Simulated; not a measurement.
# TeRh: hydrostatic pressure series

The calculation used DFT PBEsol, scalar-relativistic, plane waves, PAW. Run with 420 eV cutoff, 12×12×8 k-mesh, Gaussian smearing of 0.10 eV, no spin polarisation.

Starting point, cell and atoms relaxed:

```
CELL_PARAMETERS angstrom
4.00692 0.00000 0.00000
-2.00346 3.47009 0.00000
0.00000 0.00000 5.60367
ATOMIC_POSITIONS crystal
Te 0.33333 0.66667 0.25000
Te 0.66667 0.33333 0.75000
Rh 0.00000 0.00000 0.00000
Rh 0.00000 0.00000 0.50000
```

Cell and atoms are relaxed at each pressure within the symmetry of the start, at zero temperature, so transitions that lower the symmetry aren't seen. The k-mesh given is that at zero pressure and may differ at others. a, b and c are the lengths of the cell vectors above.

```tsv
P (GPa)	V (Å³/atom)	V/V0	a (Å)	b (Å)	c (Å)
-2	19.77	1.015	4.028	4.028	5.627
0	19.48	1.000	4.007	4.007	5.604
2	19.23	0.987	3.989	3.989	5.581
5	18.87	0.969	3.963	3.963	5.550
10	18.36	0.942	3.924	3.924	5.505
20	17.52	0.900	3.861	3.861	5.430
40	16.32	0.838	3.765	3.765	5.318
```

(1) What bulk modulus and pressure derivative fit these points?

(2) Which cell vector or vectors give way most up to 40 GPa?

Answers

(1) A third-order Birch–Murnaghan fit gives B0 = 145 GPa and B0' = 5.0.

(2) a and b: the changes are a -6.0 %, b -6.0 %, c -5.1 %.

Time and hardware: 7 of the runs behind this (inputs of 4 atoms) needed 44 to 80 s of wall time each (median 47 s), on one thread of Arm Neoverse V1 or Intel Xeon Platinum 8259CL (Skylake/Cascade Lake). Among them: PBEsol cell relaxation, 80 s. The hosts were shared, and the program was a development build.
